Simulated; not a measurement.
Runs of the program on YN. Symmetry: F-43m, No. 216, cubic system. The conventional cell has a = 5.296 Å, b = 5.296 Å, c = 5.296 Å, α = 90.00°, β = 90.00°, γ = 90.00°. Y (site symmetry -43m) has 4 N at 2.29 Å as nearest neighbours. N (site symmetry -43m) is surrounded by 4 Y at 2.29 Å. The cell comes from a database or a generator and needn't be the stable form of this composition.

```csv
level,gap on the mesh (eV),pressure (GPa),relaxed volume (Å³/atom)
BLYP,2.26,0.0,18.94
PBE,2.12,0.0,18.39
RPBE,(a),0.0,18.78
revPBE,(b),0.0,(c)
```

Alike in all rows: task relaxation of cell and atoms; potentials or basis built-in PAW; no spin polarisation; cell relaxed; k mesh 9 × 9 × 9; cutoff (eV) 420; smearing fermi-dirac 0.05 eV.

Task: Fill in the values left out.

Result: (a) 2.17; (b) 2.16; (c) 18.67.

Caveats: odd divisions of the mesh miss points on the zone boundary, where band edges often lie, so the gap on the mesh can be too wide; the plane-wave basis is chosen anew once the cell has moved, so the energies of steps on either side of that aren't comparable; the PAW data sets come from PBE, with cores solved anew for the run's functional, which leaves a small shift of forces and pressure (some runs).

A k mesh can miss the band edges, and the runs leave out spin-orbit coupling on Y.

Wall times with 2 atoms in the input: PBE cell relaxation, 4.2 s; RPBE cell relaxation, 4.3 s; revPBE cell relaxation, 4.5 s; BLYP cell relaxation, 4.6 s. They ran on 2 threads of Arm Neoverse V2. The times give a sense of scale, and aren't a controlled comparison. The hosts were shared, and the program was a development build.
